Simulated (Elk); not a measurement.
# BAs: a single-point run

The task is a single-point run on BAs.

Program: Elk 11.2.3 with local patches. Level of theory: DFT, LDA (Perdew-Wang), all-electron APW+lo, Dirac cores, scalar-relativistic bands with second-variational spin-orbit coupling. These are calculated values, not measurements.

2 further runs of the same task are left out: 1 for a known fault of the program, 1 set aside as unsound or not needed.

## (1) The starting structure

The structure is cubic, space group F-43m (No. 216). The conventional cell has a = 4.819 Å, b = 4.819 Å, c = 4.819 Å, α = 90.00°, β = 90.00°, γ = 90.00°. Around B (site symmetry -43m) lie 4 As at 2.09 Å. As (site symmetry -43m) has 4 B at 2.09 Å as nearest neighbours.

As a file:

```cif
data_structure
_symmetry_space_group_name_H-M 'P 1'
_symmetry_Int_Tables_number 1
_cell_length_a 3.4077
_cell_length_b 3.4077
_cell_length_c 3.4077
_cell_angle_alpha 60.000
_cell_angle_beta 60.000
_cell_angle_gamma 60.000
_cell_volume 27.98
loop_
_atom_site_label
_atom_site_type_symbol
_atom_site_fract_x
_atom_site_fract_y
_atom_site_fract_z
_atom_site_occupancy
B1 B 0.75000 0.75000 0.75000 1
As1 As 0.00000 0.00000 0.00000 1
```

## (2) The calculation

The input, elk.in:

```
tasks
  0
  110
  115

xctype
  3

rgkmax
  7.5

gmaxvr
  10

lmaxapw
  12

lmaxo
  7

lmaxi
  4

nrmtscf
  1.5

nempty
  6

epspot
  1e-06

epsengy
  0.0001

maxscl
  60

swidth
  0.001

stype
  0

lradstp
  4

mixtype
  1

hmaxvr
  4

tforce
  .true.

lorbcnd
  .true.

spinorb
  .true.

sppath
  './'

avec
  0.00000000000 4.55353509250 4.55353509250
  4.55353509250 0.00000000000 4.55353509250
  4.55353509250 4.55353509250 0.00000000000

atoms
  2
  'b_paw.in'
  1
  0.750000000000 0.750000000000 0.750000000000   0.000 0.000 0.000
  'As.in'
  1
  0.000000000000 0.000000000000 0.000000000000   0.000 0.000 0.000

ngridk
  12 12 12
```

Elk's species files are used as shipped, but for the radius rmt:

```
B.in: 0.894427E-06    1.4000    45.4840    300    : rminsp, rmt, rmaxsp, nrmt
As.in: 0.348155E-06    1.8500    44.7786    500    : rminsp, rmt, rmaxsp, nrmt
```

On the command line:

```bash
OMP_NUM_THREADS=1 elk
```

What happens when this is run?

The run ended at the input check. It says: «Error(readspecies): error opening species file ./b_paw.in  »

The program can't open a file it was told to read.

Fix: give the right file name.

The Elk run behind this (2 atoms in its input) lasted 0.03 s of wall time on one thread (processor not recorded).
